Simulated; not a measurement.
# Ti2Ag: reference runs

Reference runs on Ti2Ag: the cell as given.

Program: an electronic-structure code. These are calculated values, not measurements. Logs are shortened: lines on timing, memory, paths and dates and some standing lists are left out, and cuts for length are marked.

### Step 1. The cell of the first run

The cell holds a slab with vacuum, 6 atoms: a = 2.945 Å, b = 2.945 Å, c = 24.796 Å, α = 90.00°, β = 90.00°, γ = 90.00°.

### Step 2. Single point, PBE (the (0 0 1) slab of Ti2Ag, cut from the database cell, not relaxed)

Contents of input.yaml:

```yaml
crystal:
  lattice:
    - [2.94532824, 0.0, 0.0]
    - [0.0, 2.94532824, 0.0]
    - [0.0, 0.0, 24.7959886206]
  atoms:
    - { symbol: Ti, position: [0.5, 0.5, 0.3024682788] }
    - { symbol: Ti, position: [0.0, 0.0, 0.3773232749] }
    - { symbol: Ag, position: [0.5, 0.5, 0.4591077583] }
    - { symbol: Ti, position: [0.0, 0.0, 0.5408922417] }
    - { symbol: Ti, position: [0.5, 0.5, 0.6157472378] }
    - { symbol: Ag, position: [0.0, 0.0, 0.6975317212] }
hamiltonian:
  xc: pbe
  pseudopotentials: { kind: paw }
kpoints:
  mp_grid: { grid: [9, 9, 1] }
scf:
  occupations: { method: fermi_dirac, width: 0.05 }
output:
  forces: true
  eigenvalues: true
efield:
  axis: 3
  dipole_correction: true
  ramp_width: 0.04
```

Potentials or basis: built-in PAW.

The run is started by

```sh
$ dft run input.yaml --threads 4 --pin off --max-ram 11264MiB --backend cpu --events-out ev --progress --plain --runs-dir out
```

Standard output:

```text
Warning: RAYON_NUM_THREADS=4 ignored (pool sized by the plan → 4); use --threads N
Engine: dft, aarch64-unknown-linux-gnu
Pseudopotentials: kind: paw
Pseudopotential: Ti, paw, valence charge 12, recommended cutoff 420 eV (normal), Ti.paw
Pseudopotential: Ag, paw, valence charge 19, recommended cutoff 420 eV (normal), Ag.paw
Functional definition: PBE
  parameter kappa = 0.804
  parameter beta = 0.06672455060314922
  exchange = pbe_x(kappa = kappa, mu = beta*pi^2/3)
  correlation = pbe_c(beta = beta)
Crystal: 6 atoms, lattice volume = 215.104 Å³
Basis set: ecut = 420 eV, 4103 PW (Γ), exchange–correlation on 40×40×360 points (8 copies of the dense FFT grid, shifted against one another)
Bands: 52, of which v1, the nominal top of the filled ones, is band 43 counted from 1 (42 counted from 0)
Symmetry: 8 space group operations
Space group: P4mm (ITA 99), of the structure as read, at distance tolerance 6.0e-5 Å
k-points: 15 of 81
Non-local potential: Ti, projectors of the file, l = 0: 3, l = 1: 2, l = 2: 3, l = 3: 1
Non-local potential: Ag, projectors of the file, l = 0: 3, l = 1: 2, l = 2: 2, l = 3: 1
PAW form: soft (Blöchl's): semilocal exchange-correlation on the pseudo side does not see the compensation charge
PAW one-centre angular grid: Ti, 590 points (default); XC on 64 Gauss nodes
PAW one-centre angular grid: Ag, 590 points (default); XC on 64 Gauss nodes
Initial density: superposition of atomic densities (neutral atoms: chi_scale 0, normalization atom), corrected by the library's trained network
Initial wavefunctions: pseudopotential atomic-orbital guess
Functional: x = pbe(κ = 0.804, μ = 0.2195149727645171), c = pbe(β = 0.06672455060314922)
SCF iter   1: F=—  HF=-25178.876539 eV  |F-HF|=—  |Δ(HF+E_count)|=         —  Δρ=7.35e-3  dr2=3.13e0  ethr=1.77e-3  p=-0.025 e·Å  D=-2.14e-2 V/Å  ΔV_dip=0.53 eV  dr2_dipole=1.94e0  V_vac-E_F(+/−)=3.93/3.40 eV  ⟨swp⟩=8.4  Hψ=3140  notcnv=0
efield: sawtooth ramp at fractional position 0.9800 (placed from the atoms, in the widest stretch of the axis that holds none; the zero of the levels goes with the place), width 0.0400; the density the first Hamiltonian is built on has a dipole p = -0.025 e·Å; the dipole correction subtracts the counter field D = -2.14e-2 V/Å, which shifts the + side's vacuum level by +0.53 eV against the − side's; the planar-averaged density in the ramp window peaks in size at 1.0e-4 e/Å³
preconditioner: auto → LDOS  [metal: Δε(μ)=0.093 eV  Ē_g=4.428 eV  σ=0.050 eV  W_gap=0.43  n_scr=46 (ndim 8)  ℏωp=15.6 eV  f_vac=0.468  D(μ)=3.55/eV (n_scr^D=12)  β→1.0]
SCF iter   2: F=—  HF=-25178.861350 eV  |F-HF|=—  |Δ(HF+E_count)|=   1.52e-2  Δρ=9.41e-3  dr2=3.10e0  ethr=1.77e-3  p=0.019 e·Å  D=1.64e-2 V/Å  ΔV_dip=-0.41 eV  dr2_dipole=1.53e0  V_vac-E_F(+/−)=3.72/4.12 eV  ⟨swp⟩=2.1  Hψ=996  notcnv=0  defer=2
SCF iter   3: F=—  HF=-25178.824987 eV  |F-HF|=—  |Δ(HF+E_count)|=   3.64e-2  Δρ=1.97e-3  dr2=1.20e-1  ethr=1.77e-3  p=0.004 e·Å  D=3.26e-3 V/Å  ΔV_dip=-0.08 eV  dr2_dipole=7.46e-2  V_vac-E_F(+/−)=3.82/3.90 eV  ⟨swp⟩=2.2  Hψ=830  notcnv=0  defer=2
SCF iter   4: F=—  HF=-25178.824235 eV  |F-HF|=—  |Δ(HF+E_count)|=   7.52e-4  Δρ=8.32e-4  dr2=3.65e-3  ethr=1.40e-4  p=0.008 e·Å  D=6.91e-3 V/Å  ΔV_dip=-0.17 eV  dr2_dipole=1.03e-4  V_vac-E_F(+/−)=3.79/3.97 eV  ⟨swp⟩=2.0  Hψ=1046  notcnv=0  defer=2
SCF iter   5: F=—  HF=-25178.823782 eV  |F-HF|=—  |Δ(HF+E_count)|=   4.53e-4  Δρ=2.81e-4  dr2=1.67e-3  ethr=4.24e-6  p=0.010 e·Å  D=8.49e-3 V/Å  ΔV_dip=-0.21 eV  dr2_dipole=7.73e-4  V_vac-E_F(+/−)=3.79/4.00 eV  ⟨swp⟩=2.1  Hψ=1018  notcnv=0  defer=2
SCF iter   6: F=—  HF=-25178.823954 eV  |F-HF|=—  |Δ(HF+E_count)|=   1.72e-4  Δρ=1.49e-4  dr2=1.05e-4  ethr=1.94e-6  p=0.011 e·Å  D=9.05e-3 V/Å  ΔV_dip=-0.22 eV  dr2_dipole=4.44e-6  V_vac-E_F(+/−)=3.78/4.01 eV  ⟨swp⟩=1.7  Hψ=798  notcnv=0  defer=2
SCF iter   7: F=—  HF=-25178.823976 eV  |F-HF|=—  |Δ(HF+E_count)|=   2.20e-5  Δρ=9.51e-5  dr2=5.81e-5  ethr=1.23e-7  p=0.011 e·Å  D=9.48e-3 V/Å  ΔV_dip=-0.24 eV  dr2_dipole=1.55e-5  V_vac-E_F(+/−)=3.78/4.02 eV  ⟨swp⟩=2.5  Hψ=1342  notcnv=0  defer=2
SCF iter   8: F=—  HF=-25178.823983 eV  |F-HF|=—  |Δ(HF+E_count)|=   6.81e-6  Δρ=2.84e-5  dr2=1.38e-5  ethr=6.75e-8  p=0.012 e·Å  D=9.74e-3 V/Å  ΔV_dip=-0.24 eV  dr2_dipole=5.62e-6  V_vac-E_F(+/−)=3.78/4.02 eV  ⟨swp⟩=2.1  Hψ=1005  notcnv=0  defer=2
SCF iter   9: F=—  HF=-25178.823986 eV  |F-HF|=—  |Δ(HF+E_count)|=   2.68e-6  Δρ=1.03e-5  dr2=9.03e-7  ethr=1.60e-8  p=0.012 e·Å  D=9.79e-3 V/Å  ΔV_dip=-0.24 eV  dr2_dipole=7.31e-7  V_vac-E_F(+/−)=3.78/4.03 eV  ⟨swp⟩=2.2  Hψ=944  notcnv=0  defer=2
SCF iter  10: F=—  HF=-25178.823986 eV  |F-HF|=—  |Δ(HF+E_count)|=   3.32e-7  Δρ=4.22e-6  dr2=1.51e-7  ethr=1.05e-9  p=0.012 e·Å  D=9.83e-3 V/Å  ΔV_dip=-0.24 eV  dr2_dipole=1.10e-7  V_vac-E_F(+/−)=3.78/4.03 eV  ⟨swp⟩=2.4  Hψ=1009  notcnv=0  defer=2
SCF iter  11: F=-25178.823986 eV  HF=-25178.823986 eV  |F-HF|=3.28e-9  |Δ(HF+E_count)|=   1.10e-7  Δρ=1.45e-6  dr2=1.36e-8  ethr=1.16e-10  p=0.012 e·Å  D=9.85e-3 V/Å  ΔV_dip=-0.24 eV  dr2_dipole=1.03e-9  V_vac-E_F(+/−)=3.78/4.03 eV  ⟨swp⟩=7.7  Hψ=2815  notcnv=0
SCF 1 converged in 11 iterations: F = -25178.823986 eV  dr2 = 1.36e-8
SCF converged after 11 iterations
Free energy (F): -25178.823986 eV
Harris-Foulkes:  -25178.823986 eV  (|F-HF|=3.28e-9)
Internal energy: -25178.766263 eV  (E = F + TS)
E sigma→0 (E₀):  -25178.795125 eV
Entropy (-TS):   -0.057723 eV (-9.620 meV/atom)
Fermi energy:    5.232940 eV
Dipole field:    D = 0.009805 V/Å  (p = 0.011655 e·Å, saw-weighted, corrected)
Work function:   Φ+ = 3.7847 eV   Φ− = 4.0278 eV
Levels:          The Fermi level and band energies are counted from a zero that moves with the ramp; work functions are not
--- Per-component energies (eV) ---
  E_band       = -1975.296880
  E_kinetic    = 2140.737303
  E_local      = -96577.656949  (includes V_loc(G=0)·N_el)
  E_nonlocal   = 190.366703
  E_hartree    = 47365.662611
  E_xc         = -758.605149
  E_vxc        = -956.113021  (∫ρ·V_xc dr)
  E_paw        = -11992.298144  (= ΣΔE_a)
  E_vpaw       = -1503.700561  (= ΣTr[D̂ρ^β])
  E_aug_tail   = 0.001129  (compensation charges beyond the density's cutoff)
  E_efield     = 0.000057  (sawtooth field / dipole correction)
  E_vefield    = -0.246242  (∫n·V_field dr)
  E_ewald      = 34453.026174
  E_smearing   = -0.057723  (= −TS)
  E_closure    = 0.000000  (closes the sum)
  Σ components = -25178.823986   (vs F -25178.823986, Δ=0.00e0)
--- Forces (eV/Å), atoms counted from 1 ---
  atom   1  Ti     0.00000000     0.00000000     0.31240160
  atom   2  Ti    -0.00000000     0.00000000    -0.50274986
  atom   3  Ag    -0.00000000    -0.00000000    -0.03091760
  atom   4  Ti     0.00000000    -0.00000000     0.10062164
  atom   5  Ti     0.00000000     0.00000000     0.13800808
  atom   6  Ag    -0.00000000    -0.00000000    -0.01730194
  max |Σ_I F_I| component: 6.19e-5 eV/Å
--- Band table (eV; the first three rows and the last of 15) ---
  k-point 0: bands = ["-87.4487", "-87.0071", "-51.8572", "-51.7608", "-51.7069", "-51.6222", "-50.8883", "-50.8713", "-50.8713", "-50.4801", "-50.4448", "-50.4448", "-28.2244", "-28.1729", "-27.9856", "-27.9856", "-27.8723", "-27.8723", "-27.8392", "-27.7807", "-27.7771", "-27.7771", "-27.6761", "-27.6761", "-1.7367", "-0.9839", "-0.9231", "-0.5675", "-0.4990", "-0.1774", "0.5784", "0.5784", "0.6768", "1.0474", "1.0474", "1.0952", "1.5100", "1.9436", "3.0675", "3.5888", "3.7258", "3.9053", "5.2277", "5.3499", "5.4984", "6.1498", "6.1704", "6.1704", "6.3228", "6.3228", "6.7732", "7.3156"]
  k-point 1: bands = ["-87.4482", "-87.0066", "-51.8498", "-51.7532", "-51.7059", "-51.6215", "-50.8881", "-50.8791", "-50.8707", "-50.4796", "-50.4527", "-50.4442", "-28.2206", "-28.1683", "-28.0408", "-27.9769", "-27.9339", "-27.8634", "-27.8240", "-27.8080", "-27.7792", "-27.7574", "-27.7093", "-27.6786", "-1.4995", "-0.8451", "-0.7621", "-0.4750", "-0.3660", "-0.0882", "0.3370", "0.5901", "0.9196", "1.0029", "1.0083", "1.0577", "1.4251", "2.1497", "3.2194", "3.6974", "3.8203", "3.9889", "5.2181", "5.4256", "5.5637", "5.8593", "6.1933", "6.2296", "6.3140", "6.5880", "6.7866", "7.0428"]
  k-point 2: bands = ["-87.4469", "-87.0053", "-51.8303", "-51.7330", "-51.7041", "-51.6207", "-50.8986", "-50.8874", "-50.8692", "-50.4782", "-50.4727", "-50.4426", "-28.2221", "-28.1651", "-28.1514", "-28.0455", "-27.9534", "-27.8782", "-27.8388", "-27.8101", "-27.7863", "-27.7852", "-27.7408", "-27.6869", "-1.0286", "-0.5234", "-0.3627", "-0.2045", "-0.1828", "0.1572", "0.2855", "0.6191", "0.7801", "0.8252", "1.0811", "1.2209", "1.6683", "2.6407", "3.5412", "3.9144", "4.0705", "4.2749", "5.1643", "5.3362", "5.5377", "5.9223", "6.1833", "6.2818", "6.2945", "6.3884", "6.5928", "6.7412"]
  k-point 14: bands = ["-87.4404", "-86.9988", "-51.7529", "-51.6729", "-51.6521", "-51.5944", "-50.9311", "-50.9310", "-50.8806", "-50.5048", "-50.5047", "-50.4701", "-28.3087", "-28.3071", "-28.1971", "-28.1938", "-28.0428", "-27.9935", "-27.9818", "-27.9741", "-27.9073", "-27.8991", "-27.8889", "-27.8304", "-0.9954", "-0.4498", "-0.4440", "-0.4389", "0.1126", "0.1239", "0.2374", "0.7638", "1.5637", "1.9522", "3.1076", "3.4078", "3.4493", "3.6307", "3.8548", "3.9158", "4.1788", "4.2252", "5.2744", "5.6256", "6.4466", "6.7165", "7.4293", "7.4495", "7.4584", "7.5116", "7.5359", "7.6872"]
```

Run time: 4.2 s. Hardware: 4 threads of Arm Neoverse V2, shared host; peak memory 0.59 GiB.

Results:

- Free energy: -25178.8240 eV
- Largest force: 0.503 eV/Å
- Band gap on the k mesh: none (metal or under the smearing width)
- Work function of the upper face: 3.78 eV
- Work function of the lower face: 4.03 eV
- Dipole across the slab: 0.012 e·Å

Forces in eV/Å, atoms in the order of the input:
```
Ti   0.000  0.000  0.312
Ti   0.000  0.000 -0.503
Ag   0.000  0.000 -0.031
Ti   0.000  0.000  0.101
Ti   0.000  0.000  0.138
Ag   0.000  0.000 -0.017
```
